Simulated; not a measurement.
Structure from Materials Project entry mp-10260 (possibly hypothetical), not relaxed further.

Input and log of a run on Ni$_{3}$Sb: DFT, PBE, all-electron LAPW, scalar-relativistic.

Command: `dft run input.yaml --threads 1 --pin off --max-ram 3072MiB --backend cpu --events-out ev --progress --plain --runs-dir out` The run took about 130 s on 1 thread of a shared machine.

```yaml
crystal:
  lattice:
    - [0.0, 2.9320533144, 2.9320533144]
    - [2.9320533144, 0.0, 2.9320533144]
    - [2.9320533144, 2.9320533144, 0.0]
  atoms:
    - { symbol: Ni, position: [0.5, 0.5, 0.5] }
    - { symbol: Ni, position: [0.25, 0.25, 0.25] }
    - { symbol: Ni, position: [0.75, 0.75, 0.75] }
    - { symbol: Sb, position: [0.0, 0.0, 0.0] }
kpoints:
  mp_grid: { grid: [11, 11, 11] }
  band_path:
    path:
      - [0.0, 0.0, 0.0]
      - [0.5, 0.0, 0.5]
      - [0.625, 0.25, 0.625]
      - [0.375, 0.375, 0.75]
      - [0.0, 0.0, 0.0]
      - [0.5, 0.5, 0.5]
      - [0.5, 0.25, 0.75]
      - [0.5, 0.0, 0.5]
    npoints: 8
scf:
  occupations: { method: fermi_dirac, width: 0.05 }
hamiltonian:
  xc: pbe
  pseudopotentials: { kind: all_electron, lapw: { basis_error: 0.001 } }
output:
  forces: true
  stress: true
  eigenvalues: true
  fatbands: true
  populations: true
  dos: { projected: true, de: 0.2, e_range: [-14, 8] }
```

The log:

```
Ni: projections on atomic orbitals take those of the free atom 1s2 2s2 2p6 3s2 3p6 3d8 4s2, of charge +0.00 (hamiltonian.pseudopotentials.projection_atoms)
Sb: projections on atomic orbitals take those of the free atom 1s2 2s2 2p6 3s2 3p6 3d10 4s2 4p6 4d10 5s2 5p3, of charge +0.00 (hamiltonian.pseudopotentials.projection_atoms)
LAPW: plane waves up to 9.009 Å⁻¹, error target 1.0e-3 eV per atom; small_component_spin mean_spin; Ni in spheres of 1.246 Å, 18 of its electrons in bands, Dirac shells []; Sb in spheres of 1.293 Å, 23 of its electrons in bands, Dirac shells []
Engine: dft
Pseudopotentials: kind: all_electron
Pseudopotential: Ni, LAPW, valence charge 18, Koelling and Harmon's equation, gaussian nucleus
Pseudopotential: Sb, LAPW, valence charge 23, Koelling and Harmon's equation, gaussian nucleus
Functional definition: PBE
  parameter kappa = 0.804
  parameter beta = 0.06672455060314922
  exchange = pbe_x(kappa = kappa, mu = beta*pi^2/3)
  correlation = pbe_c(beta = beta)
Crystal: 4 atoms, lattice volume = 50.413 Å³
Basis set: ecut = 309.25468610397155 eV, 609 PW (Γ), exchange–correlation at level 2
Bands: 47, of which v1, the nominal top of the filled ones, is band 39 counted from 1 (38 counted from 0)
Symmetry: 48 space group operations
Space group: Fm-3m (ITA 225), of the structure as read, at distance tolerance 3.7e-5 Å
k-points: 56 of 1331
Non-local potential: Ni, projectors of the file, none
Non-local potential: Sb, projectors of the file, none
Initial density: superposition of atomic densities (chi_scale 0.1, normalization cell, long waves kept (reshape's long-wave potential 0.00 eV rms))
Initial wavefunctions: plane waves of lowest kinetic energy (no species holds an atomic orbital)
Functional: x = pbe(κ = 0.804, μ = 0.2195149727645171), c = pbe(β = 0.06672455060314922)
iter 1 solved again at ethr=3.96e-3 eV; its pass at ethr=1.00e-1 eV (dr2=3.05e0 eV) is discarded
SCF iter   1: F=—  HF=-300519.112953 eV  |F-HF|=—  |Δ(HF+E_count)|=         —  Δρ=5.59e-2  dr2=3.05e0  ethr=3.96e-3  ⟨swp⟩=2.0  Hψ=18424  notcnv=0
preconditioner: auto → Kerker (q_TF=auto, 2.928 Å⁻¹)  [metal: Δε(μ)=0.082 eV  Ē_g=14.662 eV  σ=0.050 eV  W_gap=0.39  n_scr=14 (ndim 8)  ℏωp=35.1 eV  f_vac=0.000  D(μ)=1.73/eV (n_scr^D=14)]
SCF iter   2: F=—  HF=-300520.852690 eV  |F-HF|=—  |Δ(HF+E_count)|=    1.74e0  Δρ=4.72e-2  dr2=1.28e0  ethr=3.96e-3  ⟨swp⟩=3.0  Hψ=8243  notcnv=0  recentre
SCF iter   3: F=—  HF=-300517.609175 eV  |F-HF|=—  |Δ(HF+E_count)|=    3.24e0  Δρ=3.39e-2  dr2=1.30e0  ethr=1.66e-3  ⟨swp⟩=3.0  Hψ=8238  notcnv=0
SCF iter   4: F=—  HF=-300517.337022 eV  |F-HF|=—  |Δ(HF+E_count)|=   2.72e-1  Δρ=2.38e-2  dr2=5.33e-1  ethr=1.66e-3  ⟨swp⟩=2.0  Hψ=7840  notcnv=0
SCF iter   5: F=—  HF=-300517.131018 eV  |F-HF|=—  |Δ(HF+E_count)|=   2.06e-1  Δρ=1.01e-2  dr2=1.15e-1  ethr=6.92e-4  ⟨swp⟩=2.0  Hψ=7896  notcnv=0
SCF iter   6: F=—  HF=-300517.103235 eV  |F-HF|=—  |Δ(HF+E_count)|=         —  Δρ=3.39e-3  dr2=1.17e-2  ethr=1.50e-4  ⟨swp⟩=2.0  Hψ=7834  notcnv=0
the basis was enlarged: its passes take 220.2 KiB over the memory plan, 1 of 1 planned eigensolver slots
iter 7 solved again at ethr=1.28e-6 eV; its pass at ethr=1.52e-5 eV (dr2=9.85e-4 eV) is discarded
SCF iter   7: F=—  HF=-300517.098708 eV  |F-HF|=—  |Δ(HF+E_count)|=   4.53e-3  Δρ=1.06e-3  dr2=9.84e-4  ethr=1.28e-6  ⟨swp⟩=2.0  Hψ=12804  notcnv=0
SCF iter   8: F=—  HF=-300517.098436 eV  |F-HF|=—  |Δ(HF+E_count)|=   2.71e-4  Δρ=3.30e-4  dr2=6.50e-5  ethr=1.28e-6  ⟨swp⟩=2.0  Hψ=7438  notcnv=0
SCF iter   9: F=—  HF=-300517.098373 eV  |F-HF|=—  |Δ(HF+E_count)|=   6.39e-5  Δρ=1.77e-4  dr2=2.04e-5  ethr=8.45e-8  ⟨swp⟩=2.0  Hψ=7438  notcnv=0
SCF iter  10: F=—  HF=-300517.098371 eV  |F-HF|=—  |Δ(HF+E_count)|=   1.36e-6  Δρ=8.65e-5  dr2=6.16e-6  ethr=2.65e-8  ⟨swp⟩=2.0  Hψ=7438  notcnv=0
SCF iter  11: F=—  HF=-300517.098369 eV  |F-HF|=—  |Δ(HF+E_count)|=   1.80e-6  Δρ=2.63e-5  dr2=5.30e-7  ethr=8.00e-9  ⟨swp⟩=2.0  Hψ=7438  notcnv=0
SCF iter  12: F=—  HF=-300517.098369 eV  |F-HF|=—  |Δ(HF+E_count)|=   1.78e-7  Δρ=1.67e-5  dr2=2.51e-7  ethr=6.88e-10  ⟨swp⟩=2.0  Hψ=7438  notcnv=0
SCF iter  13: F=—  HF=-300517.098369 eV  |F-HF|=—  |Δ(HF+E_count)|=   5.67e-8  Δρ=7.83e-6  dr2=5.70e-8  ethr=3.26e-10  ⟨swp⟩=2.0  Hψ=7438  notcnv=0
SCF iter  14: F=-300517.098369 eV  HF=-300517.098369 eV  |F-HF|=5.76e-9  |Δ(HF+E_count)|=   1.24e-8  Δρ=1.89e-6  dr2=3.32e-9  ethr=7.41e-11  ⟨swp⟩=2.0  Hψ=7438  notcnv=0
SCF 1 converged in 14 iterations: F = -300517.098369 eV  dr2 = 3.32e-9
NSCF: frozen V_eff on 57 k-points
SCF converged after 14 iterations
Free energy (F): -300517.098369 eV
Harris-Foulkes:  -300517.098369 eV  (|F-HF|=5.76e-9)
Internal energy: -300517.077314 eV  (E = F + TS)
E sigma→0 (E₀):  -300517.087841 eV
Entropy (-TS):   -0.021055 eV (-5.264 meV/atom)
Fermi energy:    20.433641 eV
--- Per-component energies (eV) ---
  E_band       = -1459.675447
  E_kinetic    = 312012.211335
  E_xc         = -9843.271911
  E_electrostatic = -602686.016737  (all electrons and nuclei)
  E_smearing   = -0.021055  (= −TS)
  E_closure    = 0.000000  (closes the sum)
  E_atoms      = -300491.332192  (free atoms, spherical and without spin; not in F)
  Σ components = -300517.098369   (vs F -300517.098369, Δ=0.00e0)
  Basis errors (estimates in eV, not in F): energy 2.8e-4 per atom: plane waves 2.5e-4 (1.3e-4 summed), levels above the bands 1.2e-59, relativity 1.6e-8, radial functions 3.9e-5, core shells 1.7e-7; eigenvalues (radial functions only) 7.7e-7; not estimated: angular momenta, meshes, grids; target (lapw.basis_error) 1.0e-3; muffin-tin radii Ni 1.246 Å, Sb 1.293 Å
--- Forces (eV/Å), atoms counted from 1 ---
  atom   1  Ni     0.00000000    -0.00000000     0.00000000
  atom   2  Ni     0.00000000     0.00000000    -0.00000000
  atom   3  Ni     0.00000000    -0.00000000     0.00000000
  atom   4  Sb    -0.00000000    -0.00000000    -0.00000000
  max |Σ_I F_I| component: 3.24e-17 eV/Å
--- Stress (GPa, compression-positive) ---
        6.645726       0.000000      -0.000000
        0.000000       6.645726       0.000000
       -0.000000       0.000000       6.645726
  P = ⅓ Tr σ = 6.6457 GPa (66.457 kbar)
--- Band table (eV; the first three rows and the last of 56) ---
  k-point 0: bands = ["-124.2988", "-82.6763", "-82.6727", "-82.2744", "-77.2766", "-77.2766", "-77.2766", "-43.1102", "-43.1102", "-43.1102", "-43.0979", "-43.0979", "-43.0979", "-42.6955", "-42.6955", "-42.6955", "-9.1375", "-9.1375", "-9.1375", "-9.1002", "-9.1002", "7.3694", "15.9801", "15.9801", "15.9801", "16.9542", "16.9542", "18.0665", "18.0665", "18.0665", "19.2417", "19.2417", "19.2417", "19.5482", "19.5482", "19.7033", "19.7033", "21.8520", "23.0328", "23.0328", "23.0328", "24.9261", "24.9261", "24.9261", "26.7448", "26.9175", "26.9175"]
  k-point 1: bands = ["-124.2988", "-82.6762", "-82.6727", "-82.2744", "-77.2766", "-77.2766", "-77.2766", "-43.1104", "-43.1100", "-43.1100", "-43.0982", "-43.0982", "-43.0976", "-42.6956", "-42.6954", "-42.6954", "-9.1375", "-9.1371", "-9.1371", "-9.1001", "-9.1001", "7.4677", "15.7717", "15.9649", "15.9649", "17.0160", "17.0160", "18.0278", "18.0466", "18.0466", "19.0824", "19.1608", "19.1608", "19.5809", "19.5809", "19.6913", "19.6913", "21.6696", "22.9527", "22.9527", "23.0709", "24.6927", "24.9803", "24.9803", "26.8340", "26.9132", "26.9132"]
  k-point 2: bands = ["-124.2988", "-82.6760", "-82.6729", "-82.2745", "-77.2766", "-77.2766", "-77.2766", "-43.1106", "-43.1095", "-43.1095", "-43.0989", "-43.0989", "-43.0973", "-42.6959", "-42.6952", "-42.6952", "-9.1377", "-9.1362", "-9.1362", "-9.0996", "-9.0996", "7.7550", "15.1770", "15.9330", "15.9330", "17.1764", "17.1764", "17.8717", "17.9968", "17.9968", "18.7980", "18.9888", "18.9888", "19.6084", "19.6084", "19.6722", "19.6722", "21.3242", "22.7364", "22.7997", "22.7997", "24.8721", "24.8721", "25.1064", "26.9134", "27.2371", "27.2371"]
  k-point 55: bands = ["-124.2988", "-82.6744", "-82.6743", "-82.2748", "-77.2766", "-77.2766", "-77.2766", "-43.1181", "-43.1124", "-43.1070", "-43.1036", "-43.0930", "-43.0924", "-42.6964", "-42.6955", "-42.6932", "-9.1377", "-9.1355", "-9.1289", "-9.1011", "-9.0958", "9.8257", "13.9818", "14.1569", "15.3330", "16.8994", "17.6740", "17.6903", "17.9789", "18.2232", "18.2522", "18.4507", "18.7764", "19.4091", "19.4593", "19.5836", "19.5965", "19.7532", "19.8092", "19.9725", "24.4802", "25.8958", "26.2840", "26.8173", "30.8801", "31.0894", "32.8434"]
--- Löwdin populations: 4 sites ---
  site symbol       q [e]
     0     Ni     27.7297
     1     Ni     27.6494
     2     Ni     27.6494
     3     Sb     51.2790
  spilling = 0.005130 (of n_electrons = 135.000000)
```

Spin polarisation is left out, and whether a magnetic state lies lower isn't shown here.
